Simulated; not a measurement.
## NbRu and the effect of the pressure

The cell as given:

```cif
data_structure
_symmetry_space_group_name_H-M 'Pm-3m'
_symmetry_Int_Tables_number 221
_cell_length_a 3.1840
_cell_length_b 3.1840
_cell_length_c 3.1840
_cell_angle_alpha 90.000
_cell_angle_beta 90.000
_cell_angle_gamma 90.000
_cell_volume 32.28
loop_
_atom_site_label
_atom_site_type_symbol
_atom_site_symmetry_multiplicity
_atom_site_Wyckoff_symbol
_atom_site_fract_x
_atom_site_fract_y
_atom_site_fract_z
_atom_site_occupancy
Ru1 Ru 1 b 0.50000 0.50000 0.50000 1
Nb1 Nb 1 a 0.00000 0.00000 0.00000 1
```

Kept alike: task relaxation of cell and atoms; functional PBEsol; k mesh 8 × 8 × 8; occupations fermi-dirac, width 0.05 eV; no spin polarisation. Program: an electronic-structure code, all-electron LAPW, scalar-relativistic. The mesh is that of the run's cell of 2 atoms. No spin-orbit coupling.

```csv
"pressure, P (GPa)",volume (Å³/atom)
0,15.480
5,15.188
10,14.920
20,?
30,14.050
```

The relaxations keep at least the cell's symmetry (Pm-3m). For a metal such a mesh leaves the last digits unconverged. The runs follow the start's structure, whether or not it is the stable one at these pressures.

Q: Fit the rows shown and predict the run at 20 GPa.

A: Murnaghan's form V = V0 (1 + B′P/B0)^(-1/B′) through the rows shown has V0 = 15.4803, B0 = 251.3 GPa and B′ = 4.15 (largest miss 0.0008); at P = 20 it gives 14.452 Å³/atom. The run gave: volume 14.453 Å³/atom.

The cubic alloy is stiff and stiffens further under load: volume falls from 15.480 to 14.050 Å³/atom by 30 GPa, with each added GPa removing less than the one before. Both atoms sit on fixed sites, so compression can only shorten all the bonds together, with no internal rearrangement to soften the response. The high bulk modulus fits a d band filled to around its middle. Niobium brings few d electrons and ruthenium many, so together they fill mostly bonding states and leave much of the antibonding part empty. Shorter distances then raise the kinetic energy and the overlap repulsion faster than d bonding can repay.

The run at 20 GPa agrees closely with the fit, which supports a smooth equation of state within this range, though as an interpolation it tests extrapolation little. Near-equiatomic NbRu is known to distort martensitically from the cubic parent on cooling, often attributed to a high density of d states at the Fermi level; the volumes do not reveal whether pressure strengthens or weakens that tendency.

Time and hardware: 5 timed runs behind this (PBEsol cell relaxation; inputs of 2 atoms) took 25 to 28 s of wall time each (median 27 s), on one thread of Intel Xeon 6975P-C (Granite Rapids). Launch command: `dft run input.yaml --threads 1 --pin off --max-ram 3072MiB --backend cpu --events-out ev --progress --plain --runs-dir out`. The hosts were shared, and the program was a development build.
